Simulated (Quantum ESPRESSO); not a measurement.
BeSe:

```
Se Be
1.0
     0.00000    2.53500    2.53500
     2.53500    0.00000    2.53500
     2.53500    2.53500    0.00000
Se Be
1 1
Direct
  0.75000 0.75000 0.75000
  0.00000 0.00000 0.00000
```

```yaml
Program: Quantum ESPRESSO 7.5
Task: single point
Functional: PBE
Potentials_or_basis: SSSP 1.3 efficiency PBE
Cutoff: 748 eV
Density_cutoff: 5987 eV
k_mesh: 9 × 9 × 9
Occupations: fermi-dirac, width 0.05 eV
Spin: no spin polarisation
```

On this cell: pressure 5.6 GPa; largest force zero by symmetry; band gap on the k mesh 2.61 eV, indirect (least direct gap 4.70 eV).

The same run follows on a disturbed copy (atoms moved at random, drawn with an rms of 0.05 Å):

```
CELL_PARAMETERS angstrom
0.00000 2.53500 2.53500
2.53500 0.00000 2.53500
2.53500 2.53500 0.00000
ATOMIC_POSITIONS crystal
Se 0.74713 0.76402 0.73614
Be 0.00080 0.99373 0.99861
```

What changes?

The energy moves by +7.8 meV/atom; pressure 5.7 GPa; largest force 0.490 eV/Å; band gap on the k mesh 2.37 eV, indirect (least direct gap 4.46 eV).

Forces in eV/Å, atoms in the order of the input:
```
Se  -0.123  0.330 -0.342
Be   0.123 -0.330  0.342
```

Stress tensor (GPa, compression positive):
```
 5.76  1.14 -1.10
 1.14  5.71  0.41
-1.10  0.41  5.70
```

Caveats: an odd mesh through Γ misses points on the zone boundary, where band edges often lie.

Timing: of two timed runs behind this (PBE single point; inputs of 2 atoms), the shorter needed 11 s of wall time and the longer 63 s, on one thread of Arm Neoverse V1. Launch command: `OMP_NUM_THREADS=1 pw.x -in pw.in > pw.out`. The hosts were shared, so the times are rough.
